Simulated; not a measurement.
Deforming LuTe

```yaml
crystal:
  lattice:
    - [0.00000, 2.98050, 2.98050]
    - [2.98050, 0.00000, 2.98050]
    - [2.98050, 2.98050, 0.00000]
  atoms:
    - { symbol: Lu, position: [0.00000, 0.00000, 0.00000] }
    - { symbol: Te, position: [0.50000, 0.50000, 0.50000] }
```

Atom numbers follow the list: Lu1, Te2.

The cell is COD entry 1538178, as deposited and not checked against the literature; nothing was relaxed.

No spin–orbit coupling, which matters for the heavy atoms here.

The calculation used DFT, PBEsol, all-electron LAPW, scalar-relativistic.

The runs use a Γ-centred 12×12×12 k mesh, Fermi–Dirac smearing of 0.03 eV, basis error target 1 meV/atom, no spin polarisation.

The unchanged cell is at -0.39 GPa.

In a metal, stresses and small energies carry noise from the k mesh.

x, y and z are the Cartesian axes of the cell as listed; fractional coordinates follow a strain, and an engineering shear is twice the off-diagonal strain component.

With equal xy, yz and zx engineering shear strains of -2 %: energy change under 1 meV/atom; stress change (xx, yy, zz, yz, xz, xy) 0.05, 0.05, 0.05, 0.15, 0.15, 0.15 GPa, compression positive.

With equal xy, yz and zx engineering shear strains of -1 %: energy change under 1 meV/atom; stress change (xx, yy, zz, yz, xz, xy) 0.01, 0.01, 0.01, 0.09, 0.09, 0.09 GPa, compression positive.

(1) With this change (equal xy, yz and zx engineering shear strains of +1 %), what becomes of the energy and stress?

(2) With this change (equal xy, yz and zx engineering shear strains of +2 %), what becomes of the energy and stress?

Answers

(1) Energy change under 1 meV/atom; stress change (xx, yy, zz, yz, xz, xy) 0.01, 0.01, 0.01, -0.08, -0.08, -0.08 GPa, compression positive.

(2) Energy change under 1 meV/atom; stress change (xx, yy, zz, yz, xz, xy) 0.04, 0.04, 0.04, -0.13, -0.13, -0.13 GPa, compression positive.

Cost: 5 timed runs behind this (inputs of 2 atoms) took 36 to 88 s of wall time each (median 87 s), on one thread of Arm Neoverse V2. Launch command: `dft run input.yaml --threads 1 --pin off --max-ram 3072MiB --backend cpu --events-out ev --progress --plain --runs-dir out`. The hosts were shared, and the program was a development build.
